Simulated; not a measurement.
NbC (Niobocarbide) under changes of volume

One of the cells (11.158 Å³/atom); the others are scaled copies at fixed shape and fractional positions:

```xyz
2
Lattice="0.0000 2.2346 2.2346 2.2346 0.0000 2.2346 2.2346 2.2346 0.0000" Properties=species:S:1:pos:R:3 pbc="T T T"
Nb    0.0000    0.0000    0.0000
C     2.2346    2.2346    2.2346
```

- Program: an electronic-structure code
- Functional: BHLYP
- Potentials or basis: built-in PAW
- Cutoff: 420 eV (not typed: the program's choice for these potentials)
- k mesh: 5 × 5 × 5
- Occupations: fermi-dirac, width 0.05 eV
- Spin: no spin polarisation

| volume (Å³/atom) | energy over the lowest point (meV/atom) | pressure (GPa) |
| --- | --- | --- |
| 10.488 | 46.09 | 23.4 |
| 10.711 | ? | ? |
| 10.934 | 4.61 | 6.9 |
| 11.158 | 0.00 | -0.1 |
| 11.381 | 4.63 | -6.5 |
| 11.604 | 17.73 | -12.3 |
| 11.827 | 38.57 | -17.5 |

**Question.** What does the run at 10.711 Å³/atom give?

**Answer.** Energy over the lowest point 19.61 meV/atom; pressure 14.8 GPa.

Worked out: A Birch-Murnaghan fit of order 3 (a polynomial in V^(-2/3)) to the other rows has its minimum at 11.15 Å³/atom with B0 = V·E''(V) = 336 GPa and B' = 4.0. It gives 19.66 meV/atom at 10.711 Å³/atom, against the run's 19.61, and -dE/dV = 14.7 GPa, against 14.8.

Energies are extrapolated to zero smearing.

Caveats: all runs use coarse meshes; the PAW data sets come from PBE, with cores solved anew for the run's functional, which leaves a small shift of forces and pressure; the thresholds are loose for stress.

Cost: 6 timed runs behind this (BHLYP single point; inputs of 2 atoms) took 8.2 to 8.9 s of wall time each (median 8.6 s), on 2 threads of Arm Neoverse V1. Launch command: `dft run input.yaml --threads 2 --pin off --max-ram 5632MiB --backend cpu --events-out ev --progress --plain --runs-dir out`. The hosts were shared with other jobs. The program was a development build.
